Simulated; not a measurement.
## An input for TiIN

System: TiIN, a measured crystal structure (space group Pmmn); the cell holds 6 atoms. Sizeable forces remain on the atoms, so the positions aren't those of the computed minimum. Source: COD entry 1537488; it may be a high-temperature, high-pressure or metastable form.

Computed with an electronic-structure code, DFT, r2SCAN, PAW, plane waves, scalar-relativistic.

```yaml
crystal:
  lattice:
    - [3.515, 0.0, 0.0]
    - [0.0, 3.941, 0.0]
    - [0.0, 0.0, 8.955]
  atoms:
    - { symbol: "N", position: [0.5, 0.5, 0.97] }
    - { symbol: "N", position: [0.0, 0.0, 0.03] }
    - { symbol: Ti, position: [0.0, 0.5, 0.08], spin: 1.0 }
    - { symbol: Ti, position: [0.5, 0.0, 0.92], spin: -1.0 }
    - { symbol: I, position: [0.5, 0.5, 0.315] }
    - { symbol: I, position: [0.0, 0.0, 0.685] }
magnetization:
  spin_polarized: true
hamiltonian:
  xc: r2scan
  pseudopotentials: { kind: paw }
basis:
  ecutwfc: 500
kpoints:
  mp_grid: { grid: [6, 5, 3] }
scf:
  occupations: { method: gaussian, width: 0.02 }
  lower_state_search: "off"
  mixing: { beta: -0.3 }
output:
  forces: true
  stress: true
```

Gaps of semilocal functionals run low against measured ones. Only one magnetic start was run, with no search, so the state need not be the lowest.

Command:
```sh
dft run input.yaml --threads 2 --pin off --max-ram 5120MiB --backend cpu --events-out ev --progress --plain --runs-dir out
```

Machine: 2 threads of Intel(R) Xeon(R) Processor @ 2.50GHz (Skylake/Cascade Lake), on a shared host.

Q: Does the program run this input?

A: No, it refuses it: invalid value for `scf.mixing.beta`: must be finite and in (0, 1]; got -0.3

Q: What has to change?

A: The fault: negative β. The mixing step has to be positive. Without it the same cell converges in 22 iterations, non-magnetic, a gap of 0.33 eV on the k-mesh.
